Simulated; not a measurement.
## What moves the pressure of SbAs?

```xyz
2
Lattice="2.0127 1.1621 3.6123 -2.0127 1.1621 3.6123 0.0000 -2.3241 3.6123" Properties=species:S:1:pos:R:3 pbc="T T T"
Sb    0.0000    0.0000    5.4185
As    0.0000    0.0000    0.0000
```

Atoms are numbered in the order listed.

The geometry is COD entry 9001315, unchecked; take it as a test cell.

Computed with DFT, PBE, all-electron LAPW, scalar-relativistic.

Settings: a Γ-centred 10×10×10 k mesh, Fermi–Dirac smearing of 0.05 eV, basis error target 0.5 meV/atom, no spin polarisation.

Spin–orbit coupling is off unless a change turns it on.

In this reference run the pressure is -1.1 GPa (positive in compression). Each change below is made alone, on the same k mesh, with fractional coordinates held unless an atom is moved; x, y and z are the Cartesian axes.

One change shifts the pressure by -1.5 GPa. Which?
A. functional r2scan
B. functional lda
C. functional pbesol
D. volume scaled by 1.02
E. equal xy, yz and zx engineering shear strains of -1.5 %
F. volume scaled by 0.98

A. The others give: equal xy, yz and zx engineering shear strains of -1.5 %, 0.0 GPa; functional lda, -4.2 GPa; functional pbesol, -3.0 GPa; volume scaled by 1.02, -1.2 GPa; volume scaled by 0.98, +1.3 GPa.

Time and hardware: 7 timed runs behind this (inputs of 2 atoms) took 18 s to 2.1 min of wall time each (median 48 s), on one thread (processor not recorded). The program was a development build.
